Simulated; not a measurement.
Input and command of a calculation (plane waves; scalar-relativistic PAW potentials unless the input names others):

```yaml
crystal:
  lattice:
    - [2.8239337251, 0.0, 0.0]
    - [-1.4119668626, 2.4455983445, 0.0]
    - [0.0, 0.0, 5.1873684396]
  atoms:
    - { symbol: Ni, position: [0.0, 0.0, 0.0] }
    - { symbol: O, position: [0.6666666667, 0.3333333333, 0.8185274541] }
    - { symbol: O, position: [0.3333333333, 0.6666666667, 0.1814725459] }
basis:
  ecutwfc: 420
kpoints:
  mp_grid: { grid: [12, 12, 6] }
hamiltonian:
  xc: pbe
scf:
  occupations: { method: gaussian, width: 0.02 }
  lower_state_search: standard
  mixing: { algorithm: msr1, beta: 0.05 }
output:
  forces: true
  eigenvalues: true
  stress: true
relax:
  adjacent_minimum: "off"
  f_tol: 0.01
  max_steps: 60
  cell: { stress_tol: 0.1 }
```

```bash
dft run input.yaml --threads 1 --pin off --max-ram 2560MiB --backend cpu --events-out ev --progress --plain --runs-dir out
```

Abridged log:
```
Basis set: ecut = 420 eV, 701 PW (Γ), exchange–correlation on 40×40×72 points (8 copies of the dense FFT grid, shifted against one another)
Bands: 19, of which v1, the nominal top of the filled ones, is band 15 counted from 1 (14 counted from 0)
Symmetry: 12 space group operations
k-points: 100 of 864
SCF iter   1: F=—  HF=-6971.769353 eV  |F-HF|=—  |Δ(HF+E_count)|=         —  Δρ=1.06e-2  dr2=2.48e-2  ethr=1.77e-3  ⟨swp⟩=6.3  Hψ=8816  notcnv=0
SCF iter   2: F=—  HF=-6971.767489 eV  |F-HF|=—  |Δ(HF+E_count)|=   1.86e-3  Δρ=8.09e-3  dr2=1.09e-2  ethr=8.27e-5  ⟨swp⟩=2.2  Hψ=3224  notcnv=0
SCF iter   3: F=—  HF=-6971.765734 eV  |F-HF|=—  |Δ(HF+E_count)|=   1.75e-3  Δρ=5.38e-3  dr2=2.81e-3  ethr=3.64e-5  ⟨swp⟩=2.0  Hψ=2300  notcnv=0
SCF iter   4: F=—  HF=-6971.765175 eV  |F-HF|=—  |Δ(HF+E_count)|=   5.60e-4  Δρ=3.94e-3  dr2=1.34e-3  ethr=9.36e-6  ⟨swp⟩=1.9  Hψ=1997  notcnv=0
SCF iter   5: F=—  HF=-6971.764899 eV  |F-HF|=—  |Δ(HF+E_count)|=   2.76e-4  Δρ=8.72e-4  dr2=5.57e-5  ethr=4.47e-6  ⟨swp⟩=2.0  Hψ=3201  notcnv=0
SCF iter   6: F=—  HF=-6971.764967 eV  |F-HF|=—  |Δ(HF+E_count)|=   6.75e-5  Δρ=3.15e-4  dr2=8.32e-6  ethr=1.86e-7  ⟨swp⟩=2.0  Hψ=2802  notcnv=0
SCF iter   7: F=-6971.764971 eV  HF=-6971.764971 eV  |F-HF|=6.75e-8  |Δ(HF+E_count)|=   4.52e-6  Δρ=3.14e-5  dr2=7.08e-8  ethr=3.33e-10  ⟨swp⟩=5.2  Hψ=10637  notcnv=0
SCF 1 converged in 7 iterations: F = -6971.764971 eV  dr2 = 7.08e-8
relax step   1: F+E_penalty+E_count = -6971.76497109 eV  Δ(F+E_penalty+E_count) = +0.000e0 eV  max|allowed force component| = 1.386e-2 eV/Å  Δτ_max = 0.0000 Å  P = -0.232 GPa  Ω = 35.825 Å³  (7 SCF iters, dr2 threshold 1.00e-7 eV, accepted)
Crystal: 3 atoms, lattice volume = 35.890 Å³
Initial density: handed on by an earlier stage of this run
Initial wavefunctions: those handed on with the density
SCF iter   1: F=—  HF=-6971.764744 eV  |F-HF|=—  |Δ(HF+E_count)|=         —  Δρ=9.37e-4  dr2=2.34e-4  ethr=7.10e-7  ⟨swp⟩=2.0  Hψ=10347  notcnv=0
   ...
SCF iter   9: F=-6971.764009 eV  HF=-6971.764009 eV  |F-HF|=1.55e-11  |Δ(HF+E_count)|=  5.64e-11  Δρ=2.88e-7  dr2=2.27e-11  ethr=1.00e-12  ⟨swp⟩=5.1  Hψ=7737  notcnv=0
SCF 9 converged in 9 iterations: F = -6971.764009 eV  dr2 = 2.27e-11
relax step   9: F+E_penalty+E_count = -6971.76400864 eV  Δ(F+E_penalty+E_count) = +1.139e-3 eV  max|allowed force component| = 2.300e-4 eV/Å  Δτ_max = 0.0061 Å  P = -0.006 GPa  Ω = 36.501 Å³  energy of the carried Pulay correction = -1.559e-3 eV  (9 SCF iters, accepted)
SCF iter   1: F=—  HF=-6971.764699 eV  |F-HF|=—  |Δ(HF+E_count)|=         —  Δρ=2.66e-4  dr2=9.69e-7  ethr=1.22e-7  ⟨swp⟩=4.0  Hψ=14774  notcnv=0
SCF iter   2: F=—  HF=-6971.764758 eV  |F-HF|=—  |Δ(HF+E_count)|=   5.81e-5  Δρ=2.52e-4  dr2=8.20e-7  ethr=3.23e-9  ⟨swp⟩=2.0  Hψ=2963  notcnv=0
SCF iter   3: F=—  HF=-6971.765412 eV  |F-HF|=—  |Δ(HF+E_count)|=   6.54e-4  Δρ=1.26e-4  dr2=1.67e-6  ethr=2.73e-9  ⟨swp⟩=2.6  Hψ=3555  notcnv=0
SCF iter   4: F=—  HF=-6971.765544 eV  |F-HF|=—  |Δ(HF+E_count)|=   1.32e-4  Δρ=3.35e-5  dr2=9.97e-8  ethr=2.73e-9  ⟨swp⟩=2.0  Hψ=2798  notcnv=0
SCF iter   5: F=—  HF=-6971.765549 eV  |F-HF|=—  |Δ(HF+E_count)|=   5.15e-6  Δρ=2.20e-5  dr2=2.29e-8  ethr=3.32e-10  ⟨swp⟩=2.3  Hψ=2709  notcnv=0
SCF iter   6: F=—  HF=-6971.765555 eV  |F-HF|=—  |Δ(HF+E_count)|=   5.70e-6  Δρ=4.85e-6  dr2=2.58e-9  ethr=7.64e-11  ⟨swp⟩=2.3  Hψ=2970  notcnv=0
SCF iter   7: F=-6971.765555 eV  HF=-6971.765555 eV  |F-HF|=1.77e-9  |Δ(HF+E_count)|=   2.12e-7  Δρ=6.07e-7  dr2=4.64e-11  ethr=1.00e-12  ⟨swp⟩=3.9  Hψ=8970  notcnv=0
SCF 10 converged in 7 iterations: F = -6971.765555 eV  dr2 = 4.64e-11
SCF converged after 7 iterations
Free energy (F): -6971.765555 eV
Harris-Foulkes:  -6971.765555 eV  (|F-HF|=1.77e-9)
Internal energy: -6971.765555 eV  (E = F + TS)
E sigma→0 (E₀):  -6971.765555 eV
Fermi energy:    5.607641 eV
--- Forces (eV/Å), atoms counted from 1 ---
  atom   1  Ni     0.00000000     0.00000000     0.00000000
  atom   2  O      0.00000000     0.00000000    -0.00032068
  atom   3  O      0.00000000     0.00000000     0.00032068
--- Stress (GPa, compression-positive) ---
       -0.020611       0.000000       0.000000
        0.000000      -0.020611       0.000000
        0.000000       0.000000       0.074773
  P = ⅓ Tr σ = 0.0112 GPa (0.112 kbar)
--- Relaxed structure (7 steps of the walk, 6 accepted, 3 SCFs on fresh bases) ---
  F+E_penalty+E_count = -6971.76555487 eV   max|allowed force component| = 3.207e-4 eV/Å   (the final SCF, on the basis selected at the relaxed cell)
  cell:  # Å, volume = 36.5012 Å³
    - [2.82145217, 0.0, 0.0]
    - [-1.41072608, 2.44344926, 0.0]
    - [0.0, 0.0, 5.29457456]
  atoms:
    - { symbol: Ni, position: [0.0, 0.0, 0.0] }
    - { symbol: O, position: [0.66666666, 0.33333333, 0.82212163] }
    - { symbol: O, position: [0.33333333, 0.66666666, 0.17787836] }
```

Apart from outputs and empty bands, the input differs from a reference run on usual settings in scf.lower_state_search: not typed → "standard"; scf.mixing.algorithm: not typed → "msr1"; scf.mixing.beta: not typed → 0.05. The reference, at the same start, ended its own course with a relaxed volume of 12.17 Å³/atom, pressure 0.01 GPa, largest force 0.000 eV/Å, gap on the mesh 1.14 eV. This run converged in 75 SCF iterations over all its steps (reference: 63) with an energy at zero smearing within 0.01 meV/atom of the reference's, a relaxed volume of 12.17 Å³/atom, pressure 0.01 GPa, largest force 0.000 eV/Å, gap on the mesh 1.14 eV.

It took 29 s on 1 thread of Intel(R) Xeon(R) 6975P-C (Granite Rapids) (shared host), peak memory 0.41 GiB.